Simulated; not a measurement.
(101) slab cut from the bulk of Ti, 15 Å of vacuum:

```
Ti
1.0
     2.90044    0.00000    0.00000
    -1.45022    5.23322    0.00000
     0.00000    0.00000   25.65070
Ti
10
Direct
  0.44219 0.88439 0.29239
  0.78819 0.57638 0.36398
  0.05739 0.11477 0.37830
  0.40338 0.80676 0.44989
  0.67258 0.34516 0.46421
  0.01857 0.03714 0.53579
  0.28777 0.57554 0.55011
  0.63376 0.26752 0.62170
  0.90296 0.80592 0.63602
  0.24895 0.49791 0.70761
```

The calculation used DFT PBEsol, scalar-relativistic, plane waves, PAW. Cutoff 420 eV; k points 12×7×1 on the computed 10-atom cell (Γ-centred); Gaussian smearing, width 0.10 eV; no spin polarisation. A dipole correction removes the field between periodic images along c.

This base run converges in 9 iterations with a largest force of 1.138 eV/Å and a work function of 3.18 eV on the top face.

One setting at a time is then changed, some of them on purpose to poor values; changes count from the base run, energies are extrapolated to zero smearing, γ keeps the base's bulk energy, atoms stay where they are, and risky runs are capped at 50 to 100 iterations.

Q: What happens with no dipole correction, vacuum of 15 Å?

A: It converges in 9 iterations; ΔE (meV/atom) 0.0, Δγ (J/m²) 0.000, largest force (eV/Å) 1.138, largest change of a force (eV/Å) 0.000.

Q: What happens with the slab thinned to 6 atoms (same faces, atoms at the bulk's places)?

A: It converges in 9 iterations; ΔE (meV/atom) +368.8, Δγ (J/m²) -0.005, Δφ top (eV) -0.02, largest force (eV/Å) 1.167.

Q: What happens with occupations methfessel-paxton 0.2 eV?

A: It converges in 9 iterations; ΔE (meV/atom) -0.3, Δγ (J/m²) -0.002, Δφ top (eV) 0.00, largest force (eV/Å) 1.147, largest change of a force (eV/Å) 0.015.

Q: What happens with at most 2 SCF iterations?

A: It doesn't converge (2 iterations).

Q: What happens with cutoff 300 eV?

A: It converges in 9 iterations; ΔE (meV/atom) +138.3, Δφ top (eV) 0.00, largest force (eV/Å) 1.146, largest change of a force (eV/Å) 0.011.

Cost: 7 runs of about 4.9 core-minutes in all, on AMD EPYC 9R45 (Zen 5) (shared hosts).